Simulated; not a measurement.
LaIrGe3

Level of theory: DFT, PBE with spin–orbit coupling, two-component spinors; plane waves to 420 eV with PAW datasets, Γ-centred 10×10×10 mesh, 0.05 eV Gaussian smearing. The datasets are the program's generated set soft_2.

```
Ge Ir La
1.0
    -2.23777    2.23777    5.08221
     2.23777   -2.23777    5.08221
     2.23777    2.23777   -5.08221
Ge Ir La
3 1 1
Direct
  0.34252 0.84252 0.50000
  0.84252 0.34252 0.50000
  0.00056 0.00056 0.00000
  0.23858 0.23858 0.00000
  0.57885 0.57885 0.00000
```

The chain of runs began from a structure of the Materials Project database, expanded in volume; all values here are this work's own. Such entries can be computed or ordered models and not known phases.

**Question.** Which orbitals carry the states at the Fermi level, and how many states are there?

**Answer.** Within 0.1 eV of it: Ge 4p 43 %, Ir 5d 23 %, La 5d 17 % (shares among the projected shells). The density of states at the Fermi level is about 1.5 states/eV per cell, averaged over 0.3 eV.

Density of states (tetrahedra, averaged over 0.4 eV; states/eV per cell of 5 atoms; energy in eV from the Fermi level; projections on Löwdin-orthogonalised atomic orbitals, summed over sites):

```tsv
E	total	Ge 4p	Ir 5d	La 5d	La 4f j=7/2	La 4f j=5/2
-7.65	2.2	0.3	0.3	0.1	0.0	0.0
-7.25	1.3	0.2	0.2	0.1	0.0	0.0
-6.85	0.0	0.0	0.0	0.0	0.0	0.0
-6.45	0.0	0.0	0.0	0.0	0.0	0.0
-6.05	0.1	0.1	0.0	0.0	0.0	0.0
-5.65	0.6	0.3	0.1	0.0	0.0	0.0
-5.25	1.1	0.6	0.3	0.1	0.0	0.0
-4.85	3.5	1.6	1.4	0.2	0.0	0.0
-4.45	4.4	1.8	2.0	0.2	0.0	0.0
-4.05	4.5	1.8	2.1	0.2	0.0	0.0
-3.65	3.6	1.3	1.8	0.2	0.0	0.0
-3.25	3.1	0.8	1.9	0.2	0.0	0.0
-2.85	3.5	1.1	1.8	0.3	0.0	0.0
-2.45	5.0	1.5	2.6	0.6	0.0	0.0
-2.05	4.2	1.6	1.7	0.5	0.0	0.0
-1.65	3.0	1.2	1.1	0.5	0.0	0.0
-1.25	3.5	1.4	0.9	0.7	0.0	0.0
-0.85	2.2	0.8	0.7	0.4	0.0	0.0
-0.45	1.7	0.7	0.4	0.3	0.0	0.0
-0.05	1.5	0.6	0.3	0.2	0.1	0.1
0.35	1.8	0.7	0.4	0.3	0.1	0.1
0.75	1.6	0.5	0.2	0.4	0.1	0.2
1.15	3.3	0.7	0.3	0.9	0.3	0.6
1.55	9.3	0.8	0.5	1.3	1.4	4.8
1.95	22.0	0.8	0.6	1.4	11.4	7.1
2.35	7.8	0.7	0.3	1.0	4.2	0.9
2.75	5.8	1.3	0.3	1.9	1.1	0.4
3.15	5.7	1.5	0.3	2.2	0.5	0.2
3.55	3.9	1.2	0.2	1.6	0.2	0.1
3.95	3.3	1.1	0.2	1.3	0.1	0.0
4.35	3.4	1.1	0.2	1.3	0.1	0.0
4.75	3.3	1.3	0.1	1.0	0.1	0.0
5.15	2.8	1.3	0.1	0.7	0.0	0.0
5.55	2.9	1.5	0.1	0.7	0.0	0.0
5.95	2.7	1.3	0.1	0.6	0.0	0.0
```

Cost: the run behind this (5 atoms in its input, 2 SCF iterations) took 5.9 min of wall time on 4 threads of Arm Neoverse V2, with a peak memory of 3.8 GiB. Launch command: `dft run input.yaml --threads 4 --pin off --max-ram 7168MiB --backend cpu --events-out ev --progress --plain --runs-dir out`. The host was shared, so the time is rough. The program was a development build.
